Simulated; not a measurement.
# Y2In under pressure: fit and missing row

Y2In, P6_3/mmc, a = 5.327 Å, c = 6.653 Å. The structure is a COD entry; whether it is the stable form wasn't checked. The program: PBEsol, PAW, 420 eV, Γ-centred 12×12×6 mesh on 6 atoms, Gaussian smearing 0.10 eV; no spin polarisation. Cell and atoms are relaxed at each pressure, and no other structure is tried, so the rows at high pressure may lie past a change of phase.

| V (Å³/atom) | P (GPa) |
| --- | --- |
| ? | 60.00 |
| 20.265 | 30.03 |
| 22.709 | 14.99 |
| 24.383 | 8.00 |
| 26.010 | 2.98 |
| 27.252 | 0.00 |
| 28.881 | -3.02 |

Question: Take V0 = 27.252 Å³/atom, fit the third-order Birch–Murnaghan form to the other rows, and predict the missing volume.

Answer: With the Eulerian strain f = ½[(V0/V)^(2/3) − 1] and y = P/[3f(1 + 2f)^(5/2)], the form is the line y = B0 + 1.5 B0 (B0′ − 4) f. Rows (f, y): 0.10917, 56.0; 0.06464, 57.0; 0.03849, 57.6; 0.01579, 58.2; -0.01898, 58.4. Means f = 0.04182, y = 57.440; Σ(Δf)² = 0.009442, ΣΔfΔy = -0.1857; the slope is their ratio. y = 58.26 − 19.67 f GPa, so B0 = 58.3 GPa and B0′ = 4 + 2 × (-19.67)/(3 × 58.26) = 3.77. P = 60.00 GPa is met at f = 0.17329 (y = 54.85), so V = V0 (1 + 2f)^(−3/2) = 17.440 Å³/atom. The run gave 17.374 Å³/atom, so the fit is 0.066 Å³/atom too high, 0.57 % of the span of the series, against an rms of 0.006 Å³/atom on the fitted rows. The row lies outside the fitted range. The points of y bend away from a line: a fourth-order term fitted to them gives P = 59.73 GPa at this row's volume (the line 60.94, the run 60.00).

Run times: 7 of the runs behind this (inputs of 6 atoms) took 1.8 to 3 min of wall time each (median 2 min), on one thread of Arm Neoverse V1. Of these: PBEsol cell relaxation, 3 min. Launch command: `dft run input.yaml --threads 1 --pin off --max-ram 2560MiB --backend cpu --events-out ev --progress --plain --runs-dir out`. The hosts were shared, so the times are rough. The program was a development build.
